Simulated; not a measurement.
Wanted: the native input for a run.

```
Task                : relaxation of cell and atoms
Functional          : RPBE
Dispersion          : D3(BJ)
Potentials or basis : built-in PAW
Cutoff              : 420 eV (not typed: the program's choice for these potentials)
k mesh              : 10 × 10 × 10
Occupations         : fermi-dirac, width 0.05 eV
Spin                : no spin polarisation
```

The system is Hf.

```
Hf
1.0
     0.00000    2.22000    2.22000
     2.22000    0.00000    2.22000
     2.22000    2.22000    0.00000
Hf
1
Direct
  0.00000 0.00000 0.00000
```

This isn't the form of Hf at room conditions, which is hcp.

The input as run:

input.yaml

```yaml
crystal:
  lattice:
    - [0.0, 2.22, 2.22]
    - [2.22, 0.0, 2.22]
    - [2.22, 2.22, 0.0]
  atoms:
    - { symbol: Hf, position: [0.0, 0.0, 0.0] }
hamiltonian:
  xc: rpbe
  pseudopotentials: { kind: paw }
  dispersion: d3bj
kpoints:
  mp_grid: { grid: [10, 10, 10] }
scf:
  occupations: { method: fermi_dirac, width: 0.05 }
output:
  forces: true
  stress: true
  eigenvalues: true
relax:
  f_tol: 0.01
  max_steps: 40
  cell: { stress_tol: 0.05 }
```

Potentials or basis: built-in PAW.

Run with:

```console
$ dft run input.yaml --threads 2 --pin off --max-ram 5632MiB --backend cpu --events-out ev --progress --plain --runs-dir out
```

It gave:

- Relaxed volume: 17.99 Å³/atom
- Relaxed cell: a = 2.941 Å, b = 2.941 Å, c = 2.941 Å, α = 60.00°, β = 60.00°, γ = 60.00°
- Space group after relaxing (to 0.05 Å): Fm-3m (No. 225)
- Energy gained by relaxing: 309.2 meV/atom
- Ionic steps: 7
- Pressure after relaxing: 0.0 GPa
- Band gap on the k mesh: none (metal or under the smearing width)

Caveat: the volume moved by over 15 %; the plane-wave basis is chosen anew once the cell has moved, so the energies of steps on either side of that aren't comparable; the volume moved by -18 % from the deposited cell, more than functionals usually miss; pairwise dispersion overbinds metals, which lowers pressure and volume; the PAW data sets come from PBE, with cores solved anew for the run's functional, which leaves a small shift of forces and pressure.

It took 5.1 s on 2 threads of Arm Neoverse V1 (shared host), peak memory 0.3 GiB.
